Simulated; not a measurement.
## A failed SCF run of FeSe$_{2}$

The cell (6 atoms) is FeSe$_{2}$ in the coordinates of a database entry, unrelaxed (space group Pnnm). Forces or pressure are large there, so the entry is far from the computed equilibrium and may be faulty or of a sample under other conditions, or the chosen U doesn't suit it. Source: COD entry 9017438; the sample's temperature and pressure aren't taken into account, and it need not be the stable phase.

Computed with DFT, PBE+U, PAW, plane waves, scalar-relativistic (development build ahead of 0.2.0).

```yaml
crystal:
  lattice:
    - [4.7834, 0.0, 0.0]
    - [0.0, 5.7767, 0.0]
    - [0.0, 0.0, 3.5789]
  atoms:
    - { symbol: Fe, position: [0.0, 0.0, 0.0], spin: 4.0 }
    - { symbol: Fe, position: [0.5, 0.5, 0.5], spin: 4.0 }
    - { symbol: Se, position: [0.2138, 0.3694, 0.0] }
    - { symbol: Se, position: [0.7862, 0.6306, 0.0] }
    - { symbol: Se, position: [0.7138, 0.1306, 0.5] }
    - { symbol: Se, position: [0.2862, 0.8694, 0.5] }
magnetization:
  spin_polarized: true
hamiltonian:
  xc: pbe
  pseudopotentials: { kind: paw }
  hubbard: { sites: [{ species: Fe, l: d, u_eff: 5.3 }] }
basis:
  ecutwfc: 420
kpoints:
  mp_grid: { grid: [4, 4, 5] }
scf:
  occupations: { method: gaussian, width: 0.05 }
  lower_state_search: "off"
  algorithm: density_mixing
  max_iter: 100
  mixing: { algorithm: anderson, beta: 1.0, globalisation: backtrack }
output:
  forces: true
  stress: true
```

The starting density is a sum of atomic densities.

A static U favours moments and orbital order; the result depends on U and need not be the measured state. Only one magnetic start was run, with no search, so the state need not be the lowest.

Command:
```sh
dft run input.yaml --threads 2 --pin off --max-ram 5120MiB --backend cpu --events-out ev --progress --plain --runs-dir out
```

Wall time and machine: 64 s on 2 threads of Arm Neoverse V2 (shared host), peak memory 0.57 GiB.

| iteration | Harris–Foulkes energy + 30832 (eV) | largest residual (eV) | M (μB) | absolute moment (μB) |
| --- | --- | --- | --- | --- |
| 49 | 0.6618 | 1.02e-03 | 5.84 | 6.58 |
| 50 | 0.6585 | 5.81e-04 | 5.84 | 6.56 |
| 51 | 0.6569 | 4.53e-04 | 5.84 | 6.56 |
| 52 | 0.6558 | 3.85e-04 | 5.83 | 6.55 |
| 53 | 0.6551 | 2.79e-04 | 5.83 | 6.54 |
| 54 | 0.6547 | 2.12e-04 | 5.82 | 6.54 |
| 57 | 0.6541 | 9.17e-05 | 5.82 | 6.53 |
| 60 | 0.6539 | 3.37e-05 | 5.81 | 6.53 |
| 63 | 0.6538 | 9.95e-06 | 5.80 | 6.52 |
| 65 | 0.6538 | 6.69e-06 | 5.79 | 6.51 |
| 68 | 0.6538 | 1.70e-06 | 5.78 | 6.51 |
| 71 | 0.6537 | 7.39e-07 | 5.78 | 6.51 |
| 74 | 0.6537 | 2.80e-07 | 5.77 | 6.50 |
| 75 | 0.6537 | 2.70e-07 | 5.76 | 6.50 |
| 76 | 0.6537 | 4.41e-07 | 5.76 | 6.50 |
| 77 | 0.6537 | 4.36e-07 | 5.76 | 6.50 |
| 78 | 0.6537 | 1.83e-07 | 5.76 | 6.50 |
| 79 | 0.6537 | 2.27e-07 | 5.76 | 6.50 |

The run ends with: did not converge after 100 iterations: onsite_residual = 4.12e-7 (threshold 1.00e-7), under the density mixer `anderson` [...]

Q: What is going wrong, and which changes make it converge?

A: The density has nearly settled (residual 2.3e-07 eV after 79 iterations), but the on-site occupations lag behind it. The test that isn't met at the end is that of the on-site occupations (PAW one-centre and Hubbard) (residual 4.12e-7 eV). The setting at fault is “Anderson, β 1.0, backtracking line search”: with the default settings (MSR1 mixing, preconditioner Kerker) the same cell converges in 35 iterations, ferromagnetic, site moments Fe1 2.90, Fe2 2.90 μB, total 5.79 μB per cell, no gap on the k-mesh. Changes that cure it: β lowered to 0.25 (48 iterations, the same free energy, forces change by up to 0.001 eV/Å); iteration limit raised to 200 (125 iterations, the same free energy, forces change by up to 0.002 eV/Å). Converges, but to another state than the default run: a switch to direct minimisation allowed after 20 iterations, with a limit of 100 (34 iterations, a free energy 84.5 meV/atom lower, forces change by up to 0.165 eV/Å, pressure 19.8 GPa against 27.0, moments Fe1 2.25, Fe2 2.25 μB against Fe1 2.90, Fe2 2.90).
